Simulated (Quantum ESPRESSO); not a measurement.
## HgPt under changes of volume

One of the cells (16.881 Å³/atom); the others are scaled copies at fixed shape and fractional positions:

```
Hg Pt
1.0
     2.97100    0.00000    0.00000
     0.00000    2.97100    0.00000
     0.00000    0.00000    3.82500
Hg Pt
1 1
Direct
  0.00000 0.00000 0.00000
  0.50000 0.50000 0.50000
```

* Program: Quantum ESPRESSO 7.5
* Functional: PBE
* Potentials or basis: SSSP 1.3 efficiency PBE
* Cutoff: 816 eV
* Density cutoff: 5987 eV
* k mesh: 9 × 9 × 7
* Occupations: fermi-dirac, width 0.05 eV
* Spin: no spin polarisation

```csv
volume (Å³/atom),energy over the lowest point (meV/atom),pressure (GPa)
15.868,153.88,26.4
16.206,103.91,20.6
16.544,65.29,15.6
16.881,36.71,11.1
17.219,16.96,7.2
17.557,?,?
17.894,0.00,0.7
```

Problem. What does the run at 17.557 Å³/atom give?

Solution. Energy over the lowest point 5.03 meV/atom; pressure 3.7 GPa.

Worked out: A Birch-Murnaghan fit of order 3 (a polynomial in V^(-2/3)) to the other rows has its minimum at 18.00 Å³/atom, just outside them, with B0 = V·E''(V) = 149 GPa and B' = 5.6 at fixed shape and positions, which overstates the stiffness. It gives 5.01 meV/atom at 17.557 Å³/atom, against the run's 5.03, and -dE/dV = 4.0 GPa, against 3.7.

Energies are extrapolated to zero smearing.

Timing: 7 timed runs behind this (PBE single point; inputs of 2 atoms) took 46 to 51 s of wall time each (median 48 s), on one thread of Arm Neoverse V1. Launch command: `OMP_NUM_THREADS=1 pw.x -in pw.in > pw.out`. The hosts were shared with other jobs, which can slow a run.
